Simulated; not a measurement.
**Protactinium, body-centred tetragonal: convergence with the plane-wave cutoff**

Computed with an electronic-structure code, PBE, scalar-relativistic PAW, on the cell held at the measured volume (a = 3.943 Å, c = 3.209 Å (c/a = 0.814); spin not included). Errors count from a run at 420 eV on a Γ-centred 21×21×18 mesh with Fermi-Dirac smearing of 0.1 eV, extrapolated to zero width. Fixed here: mesh 13×13×11, Fermi-Dirac width 0.1 eV. The pressure holds a Pulay correction and is unreliable far below the recommended cutoff. The SCF starts from atomic densities corrected by a trained network.

| cutoff (eV) | E(σ→0) error (meV/atom) | P (GPa) | SCF iterations |
| --- | --- | --- | --- |
| 150 | 5656.4 | 6.48 | 6 |
| 200 | 1834.1 | -1.11 | 7 |
| 250 | 330.6 | -1.47 | 6 |
| 300 | 28.0 | -0.64 | 6 |
| 350 | 2.7 | -0.51 | 6 |
| 420 | 0.2 | -0.54 | 6 |
| 500 | -1.1 | -0.56 | 6 |
| 600 | -1.2 | -0.56 | 6 |
| 800 | -1.2 | -0.56 | 6 |

Within 5 meV/atom of the last row: from 350 eV on.

Run times: 10 timed runs behind this needed 7.8 to 46 s of wall time each (median 12 s), on one thread of Intel Xeon Platinum 8259CL (Skylake/Cascade Lake). The hosts were shared, and the program was a development build.
